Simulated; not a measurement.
**MnPd at several levels of theory**

One geometry, relaxed with PBE, and single points on it; plane waves with PAW potentials, scalar-relativistic unless the row names spin-orbit coupling. Meshes are on the primitive cell of 2 atoms. Gaps are the least over mesh and band path; pressure is positive in compression. Smearing is Gaussian, 0.10 eV.

```cif
data_structure
_symmetry_space_group_name_H-M 'P 1'
_symmetry_Int_Tables_number 1
_cell_length_a 3.0106
_cell_length_b 3.0106
_cell_length_c 3.3488
_cell_angle_alpha 90.000
_cell_angle_beta 90.000
_cell_angle_gamma 90.000
_cell_volume 30.35
loop_
_atom_site_label
_atom_site_type_symbol
_atom_site_fract_x
_atom_site_fract_y
_atom_site_fract_z
_atom_site_occupancy
Mn1 Mn 0.00000 0.00000 0.00000 1
Pd1 Pd 0.50000 0.50000 0.50000 1
```

| level | cutoff (eV) | k mesh | gap (eV) | pressure (GPa) | largest moment (μB) | rough cost with bands (core-min) |
| --- | --- | --- | --- | --- | --- | --- |
| PBE | 420 | 14×14×12 | 0 | 0.0 | 3.95 | 2.3 |

**Question.** What do r2SCAN, PBEsol give on the same cell?

**Answer.**
| level | cutoff (eV) | k mesh | gap (eV) | pressure (GPa) | largest moment (μB) | rough cost with bands (core-min) |
| --- | --- | --- | --- | --- | --- | --- |
| r2SCAN | 500 | 14×14×12 | 0 | -1.2 | 4.17 | 5 |
| PBEsol | 420 | 14×14×12 | 0 | -7.0 | 3.93 | 2.9 |

The state reached may not be the lowest one. Only parallel moments were tried here.

Hardware for the timed runs behind this: one thread of Intel Xeon at 2.5 GHz (Skylake/Cascade Lake). The hosts were shared with other jobs. The program was a development build.
